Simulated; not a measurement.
A 5-atom cell of BiPbO2I (I4mm) from a materials database at its r2SCAN+rVV10 geometry, run in a PAW code at 4 levels of theory. No spin polarisation and no zero-point or thermal motion.

The LDA input:
```yaml
crystal:
  lattice:
    - [-2.0083571558, 2.0083571558, 6.8411714457]
    - [2.0083571558, -2.0083571558, 6.8411714457]
    - [2.0083571558, 2.0083571558, -6.8411714457]
  atoms:
    - { symbol: Bi, position: [0.3345210853, 0.3345210853, 0.0] }
    - { symbol: Pb, position: [0.6601925372, 0.6601925372, 0.0] }
    - { symbol: I, position: [0.9920292887, 0.9920292887, 0.0] }
    - { symbol: O, position: [0.7566280444, 0.2566280444, 0.5] }
    - { symbol: O, position: [0.2566280444, 0.7566280444, 0.5] }
kpoints:
  mp_grid: { grid: [10, 10, 10] }
  band_path:
    path:
      - [0.0, 0.0, 0.0]
      - [0.0, 0.0, 0.5]
      - [0.25, 0.25, 0.25]
      - [0.0, 0.5, 0.0]
      - [0.5, 0.5, -0.5]
      - [0.2715457172, 0.7284542828, -0.2715457172]
      - [-0.2715457172, 0.2715457172, 0.2715457172]
      - [-0.0430914345, 0.0430914345, 0.5]
      - [0.5, 0.5, -0.0430914345]
      - [0.328125, -0.328125, 0.479167]
      - [0.5, 0.5, -0.4543091434]
    npoints: 1
hamiltonian:
  xc: lda
scf:
  occupations: { method: fixed }
  n_extra_bands: 5
output:
  forces: true
  stress: true
  eigenvalues: true
```

Main results, then, where recorded, the levels near the gap in eV from the Fermi energy (columns number the bands from 0), one row a point of the path (Γ, X, P, N, M, S, S₀, R, G, (0.328, -0.328, 0.479), G–M (0.90)):
```
Crystal: 5 atoms, lattice volume = 110.375 Å³
Symmetry: 8 space group operations
Space group: I4mm (ITA 107)
```
```
Basis set: ecut = 420 eV, 2171 PW (Γ), FFT grids on a1+a3, a2+a3, a3
k-points: 102 of 1000 (time reversal used)
SCF 1 converged in 7 iterations: F = -32155.081069 eV  dr2 = 1.77e-8
Free energy (F): -32155.081069 eV
Fermi energy:    8.266970 eV
--- Forces (eV/Å), atoms counted from 1 ---
  atom   1  Bi      0.00000      0.00000    -0.09239
  atom   2  Pb      0.00000      0.00000      0.20706
  atom   3  I       0.00000      0.00000    -0.04774
  atom   4  O       0.00000      0.00000    -0.03345
  atom   5  O       0.00000      0.00000    -0.03345
--- Stress (GPa, compression-positive) ---
       -2.788277       0.000000       0.000000
        0.000000      -2.788277       0.000000
        0.000000       0.000000      -2.295751
  P = ⅓ Tr σ = -2.6241 GPa (-26.241 kbar)
```
```tsv
band_24	band_25	band_26	band_27	band_28	band_29	band_30	band_31
-1.697	-1.672	-0.559	-0.559	-0.507	1.707	4.487	5.212
-2.096	-1.822	-1.347	-1.003	-0.781	1.972	3.787	4.224
-2.177	-2.021	-1.348	-1.061	-0.781	2.613	2.613	4.240
-2.625	-1.375	-1.127	-0.175	-0.048	3.466	4.253	4.982
-1.677	-1.391	-0.408	-0.408	-0.404	1.801	3.879	4.266
-2.598	-1.744	-0.955	-0.113	-0.049	3.558	4.188	5.025
-2.598	-1.744	-0.955	-0.113	-0.049	3.558	4.188	5.025
-2.066	-1.794	-1.390	-1.098	-0.817	2.120	3.856	4.200
-2.066	-1.794	-1.390	-1.098	-0.817	2.120	3.856	4.200
-1.836	-1.423	-0.999	-0.835	0.014	2.687	4.207	4.374
-1.598	-1.277	-0.672	-0.465	-0.186	1.913	3.720	4.277
```

The LDA gap is indirect, 1.69 eV (k = (0.328, -0.328, 0.479) to Γ), below the direct gap of 2.10 eV at G–M (0.90 of the way from G).

Task: In the first input these blocks are replaced (the band path and keys that only write files left aside):
```yaml
hamiltonian:
  xc: r2scan
```
What comes out?

Result:
```
Basis set: ecut = 500 eV, 2809 PW (Γ), FFT grids on a1+a3, a2+a3, a3
k-points: 102 of 1000 (time reversal used)
SCF 1 converged in 7 iterations: F = -32997.928462 eV  dr2 = 7.53e-8
Free energy (F): -32997.928462 eV
Fermi energy:    8.393117 eV
--- Forces (eV/Å), atoms counted from 1 ---
  atom   1  Bi      0.00000      0.00000    -0.00718
  atom   2  Pb      0.00000      0.00000    -0.00385
  atom   3  I       0.00000      0.00000    -0.00025
  atom   4  O       0.00000      0.00000      0.00569
  atom   5  O       0.00000      0.00000      0.00569
--- Stress (GPa, compression-positive) ---
        1.177123       0.000000       0.000000
        0.000000       1.177123       0.000000
        0.000000       0.000000       1.265530
  P = ⅓ Tr σ = 1.2066 GPa (12.066 kbar)
```
```tsv
band_24	band_25	band_26	band_27	band_28	band_29	band_30	band_31
-1.806	-1.749	-0.637	-0.637	-0.444	2.171	5.030	5.785
-2.108	-1.939	-1.444	-1.114	-0.911	2.443	4.297	4.762
-2.269	-2.027	-1.444	-1.175	-0.911	3.078	3.078	4.780
-2.736	-1.408	-1.246	-0.177	-0.141	4.013	4.764	5.512
-1.789	-1.411	-0.498	-0.498	-0.398	2.318	4.436	4.805
-2.708	-1.801	-1.050	-0.142	-0.113	4.110	4.685	5.558
-2.708	-1.801	-1.050	-0.142	-0.113	4.110	4.685	5.558
-2.085	-1.897	-1.486	-1.204	-0.947	2.586	4.363	4.740
-2.085	-1.897	-1.486	-1.204	-0.947	2.586	4.363	4.740
-1.887	-1.538	-1.084	-0.893	0.019	3.134	4.796	4.897
-1.717	-1.317	-0.716	-0.554	-0.214	2.410	4.289	4.813
```
r2SCAN gives an indirect gap of 2.15 eV, from k = (0.328, -0.328, 0.479) to Γ; the least direct gap is 2.61 eV at Γ. At this geometry r2SCAN finds +1.21 GPa, compression counted positive: its own equilibrium volume is larger.

Task: In the first input these blocks are replaced (the band path and keys that only write files left aside):
```yaml
kpoints:
  mp_grid: { grid: [6, 6, 6] }
hamiltonian:
  xc: hse06
```
What comes out?

Result:
```
Basis set: ecut = 420 eV, 2171 PW (Γ), FFT grids on a1−a2, a2, a1+a3
k-points: 30 of 216 (time reversal used)
SCF 1 stopped early in 4 iterations: F = -32951.162432 eV  dr2 = 4.12e-5
Exchange kernel: α = 0.2500, screened, ω = 0.2079 Å⁻¹, Wigner–Seitz truncation, v(0) = 1046.8343 eV·Å³, q-mesh 6×6×6
SCF 2 stopped early in 8 iterations: F = -32962.470657 eV  dr2 = 4.38e-6
hybrid outer 1: dexx = +2.024e-2 eV, tail = 6.07e-5 eV
SCF 3 converged in 5 iterations: F = -32962.470108 eV  dr2 = 2.82e-9
hybrid outer 2: dexx = +1.044e-6 eV, tail = 2.31e-8 eV, Δε = 3.80e-3 eV, ΔF = 1.81e-2 eV/Å
SCF 4 converged in 2 iterations: F = -32962.470108 eV  dr2 = 1.94e-10
hybrid outer 3: dexx = +4.839e-10 eV, tail = 4.20e-10 eV, Δε = 5.57e-5 eV, ΔF = 1.14e-4 eV/Å
Free energy (F): -32962.470108 eV
Fermi energy:    8.059343 eV
--- Forces (eV/Å), atoms counted from 1 ---
  atom   1  Bi      0.00000      0.00000    -0.20599
  atom   2  Pb      0.00000      0.00000      0.09033
  atom   3  I       0.00000      0.00000    -0.02744
  atom   4  O       0.00000      0.00000      0.07153
  atom   5  O       0.00000      0.00000      0.07153
--- Stress (GPa, compression-positive) ---
        0.286782       0.000000       0.000000
        0.000000       0.286782       0.000000
        0.000000       0.000000       0.824424
  P = ⅓ Tr σ = 0.4660 GPa (4.660 kbar)
```
```tsv
band_24	band_25	band_26	band_27	band_28	band_29	band_30	band_31
-2.190	-1.901	-0.683	-0.683	-0.515	2.571	5.556	6.370
-2.257	-2.151	-1.704	-1.290	-1.172	2.840	4.806	5.238
-2.480	-2.171	-1.704	-1.290	-1.235	3.502	3.502	5.276
-3.236	-1.580	-1.401	-0.204	-0.151	4.437	5.368	6.065
-2.174	-1.525	-0.542	-0.542	-0.469	2.748	4.934	5.324
-3.202	-2.007	-1.186	-0.153	-0.135	4.535	5.284	6.118
-3.202	-2.007	-1.186	-0.153	-0.135	4.535	5.284	6.118
-2.257	-2.074	-1.749	-1.326	-1.266	2.990	4.875	5.229
-2.257	-2.074	-1.749	-1.326	-1.266	2.990	4.875	5.229
-2.102	-1.890	-1.194	-0.939	0.000	3.642	5.289	5.407
-2.099	-1.468	-0.773	-0.604	-0.259	2.848	4.772	5.331
```
The HSE06 gap is indirect, 2.57 eV (k = (0.328, -0.328, 0.479) to Γ), below the direct gap of 3.09 eV at Γ. The mean pressure at these positions is +0.5 GPa, compression counted positive. (The program warns that its thresholds are loose for a hybrid's stress.)

Task: Another run on the same cell gave
```
Basis set: ecut = 420 eV, 2171 PW (Γ), FFT grids on a1−a2, a2, a1+a3
k-points: 30 of 216 (time reversal used)
SCF 1 stopped early in 4 iterations: F = -32951.162282 eV  dr2 = 4.11e-5
SCF 2 stopped early in 8 iterations: F = -32955.642628 eV  dr2 = 4.79e-6
hybrid outer 1: dexx = +2.962e-2 eV, tail = 7.19e-5 eV
SCF 3 converged in 6 iterations: F = -32955.642107 eV  dr2 = 5.37e-10
hybrid outer 2: dexx = +1.641e-6 eV, tail = 2.69e-8 eV, Δε = 4.26e-3 eV, ΔF = 2.03e-2 eV/Å
SCF 4 converged in 2 iterations: F = -32955.642107 eV  dr2 = 1.90e-10
hybrid outer 3: dexx = +7.306e-10 eV, tail = 4.10e-10 eV, Δε = 3.09e-5 eV, ΔF = 1.83e-4 eV/Å
Free energy (F): -32955.642107 eV
Fermi energy:    7.708256 eV
--- Forces (eV/Å), atoms counted from 1 ---
  atom   1  Bi      0.00000      0.00000    -0.21325
  atom   2  Pb      0.00000      0.00000      0.09071
  atom   3  I       0.00000      0.00000    -0.02421
  atom   4  O       0.00000      0.00000      0.07335
  atom   5  O       0.00000      0.00000      0.07335
--- Stress (GPa, compression-positive) ---
        0.254984       0.000000       0.000000
        0.000000       0.254984       0.000000
        0.000000       0.000000       0.782647
  P = ⅓ Tr σ = 0.4309 GPa (4.309 kbar)
```
```tsv
band_24	band_25	band_26	band_27	band_28	band_29	band_30	band_31
-2.233	-1.937	-0.690	-0.690	-0.529	3.230	6.268	7.095
-2.295	-2.181	-1.736	-1.327	-1.181	3.508	5.518	5.944
-2.519	-2.204	-1.736	-1.327	-1.248	4.185	4.185	5.981
-3.289	-1.613	-1.424	-0.203	-0.150	5.123	6.086	6.778
-2.214	-1.550	-0.545	-0.545	-0.476	3.414	5.628	6.026
-3.255	-2.047	-1.206	-0.152	-0.134	5.222	6.002	6.832
-3.255	-2.047	-1.206	-0.152	-0.134	5.222	6.002	6.832
-2.293	-2.106	-1.782	-1.363	-1.278	3.662	5.588	5.932
-2.293	-2.106	-1.782	-1.363	-1.278	3.662	5.588	5.932
-2.147	-1.927	-1.214	-0.945	0.000	4.331	5.990	6.112
-2.138	-1.495	-0.780	-0.608	-0.261	3.516	5.462	6.034
```
Which level of theory and mesh gave it?

Result: It is PBE0, judged by the exchange loop and the size of the gap (a near hybrid could fit too), on 6×6×6; the blocks that differ from the first input, but for the band path:
```yaml
kpoints:
  mp_grid: { grid: [6, 6, 6] }
hamiltonian:
  xc: pbe0
```
PBE0 gives an indirect gap of 3.23 eV, from k = (0.328, -0.328, 0.479) to Γ; the least direct gap is 3.76 eV at Γ. The mean pressure at these positions is +0.4 GPa, compression counted positive. (The program warns that its thresholds are loose for a hybrid's stress.)

Small level splittings and stresses of the hybrids carry the error of their coarser meshes.

Totals of different functionals can't be compared.

Spin-orbit coupling is left out; in compounds of Pb, Bi, Tl or Hg it can lower a gap by up to about 1 eV, split its edges or invert the bands.

Timing: 7 timed runs behind this (inputs of 5 atoms) needed 16 s to 2.6 min of wall time each (median 58 s), on 2 threads of AMD EPYC 7R13 (Zen 3), plus one NVIDIA H100 GPU for 2 of the runs. Of these: LDA single point, 16 s on 2 threads; PBE band structure, 19 s on 2 threads; r2SCAN single point, 35 s on 2 threads; r2SCAN+rVV10 relaxation, 1.8 min on 2 threads; HSE06 single point, 2.5 min on one NVIDIA H100 GPU, with 2 threads; PBE0 single point, 2.6 min on one NVIDIA H100 GPU, with 2 threads. The times give a sense of scale, and aren't a controlled comparison. The hosts were shared, so the times are rough. The program was a development build.
